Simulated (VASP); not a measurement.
Input of a VASP 6.6.1 run:

File INCAR:

```
ALGO = Normal
EDIFF = 1E-7
ENCUT = 520
GGA = PS
ISIF = 2
ISMEAR = -1
KPAR = 2
LASPH = True
LCHARG = False
LREAL = False
LWAVE = False
NBANDS = 28
NELM = 60
PREC = Accurate
SIGMA = 0.05
```

KPOINTS

```
k-points
0
Gamma
  7 7 7
```

Contents of POSCAR:

```
SrNbO3
1.0
    4.0696897567      0.0000000000      0.0000000000
    0.0000000000      4.0696897567      0.0000000000
    0.0000000000      0.0000000000      4.0696897567
Nb Sr O
1 1 3
Direct
    0.0000000000      0.0000000000      0.0000000000
    0.5000000000      0.5000000000      0.5000000000
    0.5000000000      0.0000000000      0.0000000000
    0.0000000000      0.0000000000      0.5000000000
    0.0000000000      0.5000000000      0.0000000000
```

Potentials or basis: VASP PAW PBE potentials, release 64 (Nb_sv, Sr_sv, O).

Launch:

```sh
$ cat potpaw_PBE.64/Nb_sv/POTCAR potpaw_PBE.64/Sr_sv/POTCAR potpaw_PBE.64/O/POTCAR > POTCAR
$ mpirun -np 2 vasp_std > vasp.out
```

**Question.** Predict the band gap on the k mesh.

**Answer.** None (metal or under the smearing width).

**Question.** What does it give for the pressure?

**Answer.** -6.8 GPa.

Caveat: the PAW data sets were made with another functional, which shifts forces and pressure a little; an odd number of electrons without spin polarisation forces a metal; a magnetic or distorted state may lie lower.

Run time: the PBEsol single point behind this (5 atoms in its input) needed 39 s on 2 MPI ranks of Intel Xeon Platinum 8375C (Ice Lake). The host was shared with other jobs.
